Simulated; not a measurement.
# IrO2: response to strain

IrO2 is deformed so: zz strain of +2 %. What stress and forces result, by LAPW, PAW and all-electron datasets made for the crystal?

Method: DFT PBE, scalar-relativistic.

## Step 1: Starting point

It takes space group P4_2/mnm (No. 136, tetragonal). The conventional cell has a = 4.499 Å, b = 4.499 Å, c = 3.146 Å, α = 90.00°, β = 90.00°, γ = 90.00°. Around Ir (site symmetry mmm) lie 6 O at 1.98 Å. O (site symmetry m2m) has 3 Ir at 1.98 Å as nearest neighbours.

As a file:

```cif
data_structure
_symmetry_space_group_name_H-M 'P4_2/mnm'
_symmetry_Int_Tables_number 136
_cell_length_a 4.4990
_cell_length_b 4.4990
_cell_length_c 3.1460
_cell_angle_alpha 90.000
_cell_angle_beta 90.000
_cell_angle_gamma 90.000
_cell_volume 63.68
loop_
_atom_site_label
_atom_site_type_symbol
_atom_site_symmetry_multiplicity
_atom_site_Wyckoff_symbol
_atom_site_fract_x
_atom_site_fract_y
_atom_site_fract_z
_atom_site_occupancy
Ir1 Ir 2 a 0.00000 0.00000 0.00000 1
O1 O 4 f 0.31100 0.31100 0.00000 1
```

The file gives the conventional cell by its symmetry; the runs use the cell typed in the input.

Atoms are numbered in the order of the input: Ir1, Ir2, O3, O4, O5, O6.

## Step 2: After the deformation

Space group P4_2/mnm before, P4_2/mnm after.

## Step 3: Full-potential LAPW

input.yaml reads:

```yaml
crystal:
  lattice:
    - [4.499, 0.0, 0.0]
    - [0.0, 4.499, 0.0]
    - [0.0, 0.0, 3.20892]
  atoms:
    - { symbol: Ir, position: [0.0, 0.0, 0.0] }
    - { symbol: Ir, position: [0.5, 0.5, 0.5] }
    - { symbol: O, position: [0.311, 0.311, 0.0] }
    - { symbol: O, position: [0.189, 0.811, 0.5] }
    - { symbol: O, position: [0.689, 0.689, 0.0] }
    - { symbol: O, position: [0.811, 0.189, 0.5] }
kpoints:
  mp_grid: { grid: [8, 8, 11] }
  band_path:
    path:
      - [0.0, 0.0, 0.0]
      - [0.0, 0.5, 0.0]
      - [0.5, 0.5, 0.0]
      - [0.0, 0.0, 0.0]
      - [0.0, 0.0, 0.5]
      - [0.0, 0.5, 0.5]
      - [0.5, 0.5, 0.5]
      - [0.0, 0.0, 0.5]
      - [0.0, 0.5, 0.0]
    npoints: 5
scf:
  occupations: { method: fermi_dirac, width: 0.05 }
hamiltonian:
  xc: pbe
  pseudopotentials: { kind: all_electron, lapw: { basis_error: 0.0005 } }
output:
  forces: true
  stress: true
  eigenvalues: true
```

Command:

```
$ dft run input.yaml --threads 2 --pin off --max-ram 6144MiB --backend cpu --events-out ev --progress --plain --runs-dir out
```

The log of the run, cut to the lines that bear on the results:

```text
LAPW: plane waves up to 11.392 Å⁻¹, error target 5.0e-4 eV per atom; small_component_spin mean_spin; O in spheres of 0.858 Å, 8 of its electrons in bands, Dirac shells []; Ir in spheres of 1.121 Å, 49 of its electrons in bands, Dirac shells []
[...]
Pseudopotentials: kind: all_electron
Pseudopotential: Ir, LAPW, valence charge 49, Koelling and Harmon's equation, gaussian nucleus
Pseudopotential: O, LAPW, valence charge 8, Koelling and Harmon's equation, gaussian nucleus
Functional definition: PBE
[...]
Crystal: 6 atoms, lattice volume = 64.952 Å³
Basis set: ecut = 494.4897646407688 eV, 1599 PW (Γ), exchange–correlation at level 2
Bands: 78, of which v1, the nominal top of the filled ones, is band 65 counted from 1 (64 counted from 0)
Symmetry: 16 space group operations
Space group: P42/mnm (ITA 136), of the structure as read, at distance tolerance 4.0e-5 Å
k-points: 90 of 704
[...]
SCF iter   1: F=—  HF=-978243.827632 eV  |F-HF|=—  |Δ(HF+E_count)|=         —  Δρ=1.19e-1  dr2=9.06e0  ethr=6.97e-3  ⟨swp⟩=2.0  Hψ=44053  notcnv=0
[...]
the basis was enlarged: its passes take 2.4 MiB over the memory plan, 2 of 2 planned eigensolver slots
[...]
SCF iter   9: F=-978240.370650 eV  HF=-978240.370650 eV  |F-HF|=7.22e-9  |Δ(HF+E_count)|=   2.50e-7  Δρ=3.63e-6  dr2=2.43e-9  ethr=1.45e-10  ⟨swp⟩=3.0  Hψ=22359  notcnv=0
[...]
NSCF: frozen V_eff on 41 k-points
SCF converged after 9 iterations
Free energy (F): -978240.370650 eV
[...]
E sigma→0 (E₀):  -978240.358702 eV
Entropy (-TS):   -0.023897 eV (-3.983 meV/atom)
Fermi energy:    16.878435 eV
[...]
--- Forces (eV/Å), atoms counted from 1 ---
  atom   1  Ir     0.00000000    -0.00000000     0.00000000
  atom   2  Ir     0.00000000     0.00000000     0.00000000
  atom   3  O     -0.20739699    -0.20739699     0.00000000
  atom   4  O      0.20739699    -0.20739699     0.00000000
  atom   5  O      0.20739699     0.20739699     0.00000000
  atom   6  O     -0.20739699     0.20739699     0.00000000
[...]
--- Stress (GPa, compression-positive) ---
        1.688812       0.000000       0.000000
        0.000000       1.688812       0.000000
        0.000000       0.000000      -1.537318
  P = ⅓ Tr σ = 0.6134 GPa (6.134 kbar)
--- Band table (eV; the first three rows and the last of 90) ---
[...]
```

It took 81 s on 2 threads of INTEL XEON PLATINUM 8581C at 2.30GHz (Emerald Rapids), shared host; peak memory 1.7 GiB.

Result: pressure 0.61 GPa; no gap; largest force 0.293 eV/Å.

## Step 4: PAW on the default files

input.yaml reads:

```yaml
crystal:
  lattice:
    - [4.499, 0.0, 0.0]
    - [0.0, 4.499, 0.0]
    - [0.0, 0.0, 3.20892]
  atoms:
    - { symbol: Ir, position: [0.0, 0.0, 0.0] }
    - { symbol: Ir, position: [0.5, 0.5, 0.5] }
    - { symbol: O, position: [0.311, 0.311, 0.0] }
    - { symbol: O, position: [0.189, 0.811, 0.5] }
    - { symbol: O, position: [0.689, 0.689, 0.0] }
    - { symbol: O, position: [0.811, 0.189, 0.5] }
kpoints:
  mp_grid: { grid: [8, 8, 11] }
scf:
  occupations: { method: fermi_dirac, width: 0.05 }
hamiltonian:
  xc: pbe
  pseudopotentials: { kind: paw }
output:
  forces: true
  stress: true
  eigenvalues: true
  efg: { contact_densities: true }
```

Command:

```
$ dft run input.yaml --threads 2 --pin off --max-ram 6144MiB --backend cpu --events-out ev --progress --plain --runs-dir out
```

The log of the run:

```text
Ir: output.efg is read without spin–orbit coupling, which moves field gradients at and beside such atoms by some per cent and up to a factor of two; PAW files take it under magnetization.noncollinear and magnetization.spin_orbit
Engine: dft
Pseudopotentials: kind: paw
Pseudopotential: Ir, paw, valence charge 17, recommended cutoff 420 eV (normal)
Pseudopotential: O, paw, valence charge 6, recommended cutoff 420 eV (normal)
[... 1 set-up line as earlier in the session ...]
  parameter kappa = 0.804
  parameter beta = 0.06672455060314922
  exchange = pbe_x(kappa = kappa, mu = beta*pi^2/3)
  correlation = pbe_c(beta = beta)
Crystal: 6 atoms, lattice volume = 64.952 Å³
Basis set: ecut = 420 eV, 1267 PW (Γ), exchange–correlation on 64×64×48 points (8 copies of the dense FFT grid, shifted against one another)
Bands: 35, of which v1, the nominal top of the filled ones, is band 29 counted from 1 (28 counted from 0)
[... 2 set-up lines as earlier in the session ...]
k-points: 90 of 704
Non-local potential: Ir, projectors of the file, l = 0: 3, l = 1: 2, l = 2: 2, l = 3: 1
Non-local potential: O, projectors of the file, l = 0: 2, l = 1: 2, l = 2: 1
PAW form: soft (Blöchl's): semilocal exchange-correlation on the pseudo side does not see the compensation charge
PAW one-centre angular grid: Ir, 590 points (default); XC on 64 Gauss nodes
PAW one-centre angular grid: O, 110 points (default); XC on 64 Gauss nodes
Initial density: superposition of atomic densities (neutral atoms: chi_scale 0, normalization atom), corrected by the library's trained network
Initial wavefunctions: pseudopotential atomic-orbital guess
Functional: x = pbe(κ = 0.804, μ = 0.2195149727645171), c = pbe(β = 0.06672455060314922)
SCF iter   1: F=—  HF=-26135.245983 eV  |F-HF|=—  |Δ(HF+E_count)|=         —  Δρ=3.46e-3  dr2=3.96e-3  ethr=1.77e-3  ⟨swp⟩=5.9  Hψ=11857  notcnv=0  defer=16
preconditioner: auto → LDOS  [metal: Δε(μ)=0.004 eV  Ē_g=10.874 eV  σ=0.050 eV  W_gap=0.02  n_scr=18 (ndim 8)  ℏωp=29.9 eV  f_vac=0.033  D(μ)=2.94/eV (n_scr^D=30)  β→1.0]
SCF iter   2: F=—  HF=-26135.249139 eV  |F-HF|=—  |Δ(HF+E_count)|=   3.16e-3  Δρ=1.23e-3  dr2=2.94e-4  ethr=6.83e-6  ⟨swp⟩=2.1  Hψ=5801  notcnv=0  defer=43
SCF iter   3: F=—  HF=-26135.249136 eV  |F-HF|=—  |Δ(HF+E_count)|=   2.31e-6  Δρ=5.00e-4  dr2=1.73e-4  ethr=5.08e-7  ⟨swp⟩=2.0  Hψ=4997  notcnv=0  defer=43
SCF iter   4: F=—  HF=-26135.249105 eV  |F-HF|=—  |Δ(HF+E_count)|=   3.10e-5  Δρ=2.20e-4  dr2=2.02e-5  ethr=2.98e-7  ⟨swp⟩=2.0  Hψ=4644  notcnv=0  defer=43
SCF iter   5: F=—  HF=-26135.248934 eV  |F-HF|=—  |Δ(HF+E_count)|=   1.71e-4  Δρ=5.29e-5  dr2=1.42e-6  ethr=3.48e-8  ⟨swp⟩=2.3  Hψ=4500  notcnv=0  defer=43
SCF iter   6: F=-26135.248934 eV  HF=-26135.248934 eV  |F-HF|=2.21e-8  |Δ(HF+E_count)|=   1.37e-7  Δρ=8.96e-6  dr2=3.37e-8  ethr=1.72e-10  ⟨swp⟩=6.0  Hψ=13929  notcnv=0
SCF 1 converged in 6 iterations: F = -26135.248934 eV  dr2 = 3.37e-8
SCF converged after 6 iterations
Free energy (F): -26135.248934 eV
Harris-Foulkes:  -26135.248934 eV  (|F-HF|=2.21e-8)
Internal energy: -26135.225038 eV  (E = F + TS)
E sigma→0 (E₀):  -26135.236986 eV
Entropy (-TS):   -0.023896 eV (-3.983 meV/atom)
Fermi energy:    14.147373 eV
--- Per-component energies (eV) ---
  E_band       = -472.278684
  E_kinetic    = 1938.881318
  E_local      = -4485.000526  (includes V_loc(G=0)·N_el)
  E_nonlocal   = 338.795724
  E_hartree    = 1654.164115
  E_xc         = -824.747278
  E_vxc        = -968.532349  (∫ρ·V_xc dr)
  E_paw        = -19078.167951  (= ΣΔE_a)
  E_vpaw       = -604.756855  (= ΣTr[D̂ρ^β])
  E_aug_tail   = 0.010071  (compensation charges beyond the density's cutoff)
  E_ewald      = -5679.160512
  E_smearing   = -0.023896  (= −TS)
  E_closure    = 0.000000  (closes the sum)
  Σ components = -26135.248934   (vs F -26135.248934, Δ=0.00e0)
--- Forces (eV/Å), atoms counted from 1 ---
  atom   1  Ir     0.00000000    -0.00000000     0.00000000
  atom   2  Ir     0.00000000     0.00000000     0.00000000
  atom   3  O     -0.20489546    -0.20489546     0.00000000
  atom   4  O      0.20489546    -0.20489546     0.00000000
  atom   5  O      0.20489546     0.20489546     0.00000000
  atom   6  O     -0.20489546     0.20489546     0.00000000
  max |Σ_I F_I| component: 1.11e-16 eV/Å
--- Stress (GPa, compression-positive) ---
        1.577262       0.000000       0.000000
        0.000000       1.577262       0.000000
        0.000000       0.000000      -1.713232
  P = ⅓ Tr σ = 0.4804 GPa (4.804 kbar)
--- PAW observables at the nuclei: V_zz in 10²¹ V/m², potentials from the cell's mean, atoms counted from 1 ---
  atom   1  Ir V_zz =   -11.658355   η = 0.4845   by run symmetry: allowed
            electrostatic potential = -15782.638525 V   contact ρ = 11166030.072850 e/Å³
  atom   2  Ir V_zz =   -11.658355   η = 0.4845   by run symmetry: allowed
            electrostatic potential = -15782.638525 V   contact ρ = 11166030.072850 e/Å³
  atom   3  O  V_zz =    -9.877489   η = 0.1235   by run symmetry: allowed
            electrostatic potential = -629.312161 V   contact ρ = 2156.968303 e/Å³
  atom   4  O  V_zz =    -9.877489   η = 0.1235   by run symmetry: allowed
            electrostatic potential = -629.312161 V   contact ρ = 2156.968303 e/Å³
  atom   5  O  V_zz =    -9.877489   η = 0.1235   by run symmetry: allowed
            electrostatic potential = -629.312161 V   contact ρ = 2156.968303 e/Å³
  atom   6  O  V_zz =    -9.877489   η = 0.1235   by run symmetry: allowed
            electrostatic potential = -629.312161 V   contact ρ = 2156.968303 e/Å³
--- Band table (eV; the first three rows and the last of 90) ---
  k-point 0: bands = ["-79.1940", "-79.1925", "-36.1657", "-36.1657", "-36.1045", "-36.0889", "-35.8939", "-35.8939", "-6.9574", "-5.7910", "-4.6702", "-4.6702", "4.4825", "4.7192", "6.2369", "6.2369", "6.4690", "8.9779", "9.3877", "9.3877", "10.5441", "11.2895", "11.2895", "11.6679", "11.7511", "11.7511", "11.8685", "11.8827", "12.1110", "14.8894", "15.3490", "18.2837", "18.3313", "18.3313", "19.7034"]
  k-point 1: bands = ["-79.1938", "-79.1923", "-36.1651", "-36.1651", "-36.1117", "-36.0968", "-35.8929", "-35.8929", "-6.8801", "-5.7478", "-4.7152", "-4.7152", "4.5901", "4.7988", "6.3079", "6.3079", "6.5515", "8.6667", "9.4465", "9.4465", "10.0480", "10.7558", "10.7558", "11.7174", "11.9407", "11.9848", "12.1842", "12.3024", "12.3024", "15.0839", "15.2660", "18.0891", "18.0891", "18.5014", "19.5496"]
  k-point 2: bands = ["-79.1932", "-79.1919", "-36.1636", "-36.1636", "-36.1310", "-36.1180", "-35.8903", "-35.8903", "-6.6627", "-5.6372", "-4.8332", "-4.8332", "4.9013", "5.0203", "6.5029", "6.5029", "6.7967", "7.9735", "9.1880", "9.5681", "9.5681", "10.1428", "10.1428", "11.2874", "12.1180", "12.2540", "12.3590", "12.9958", "12.9958", "15.0278", "15.5682", "17.5523", "17.5523", "18.6284", "19.6022"]
  k-point 89: bands = ["-79.1911", "-79.1911", "-36.1891", "-36.1891", "-36.1590", "-36.1590", "-35.8823", "-35.8823", "-5.4606", "-5.4606", "-5.2984", "-5.2984", "5.9555", "5.9555", "6.4296", "6.4296", "6.8803", "6.8803", "8.7122", "8.7122", "9.9248", "9.9248", "10.8876", "10.8876", "12.2584", "12.2584", "12.9727", "12.9727", "13.7015", "13.7015", "16.2498", "16.2498", "17.2906", "17.2906", "23.4254"]
```

Wall time 3.3 s (2 threads of INTEL XEON PLATINUM 8581C at 2.30GHz (Emerald Rapids), shared host); peak memory 0.51 GiB.

In short: pressure 0.48 GPa; no gap; largest force 0.290 eV/Å; Vzz Ir1 -11.66 (η = 0.48), O3 -9.88 (η = 0.12) (10²¹ V/m²).

[end of part 1 of 2]
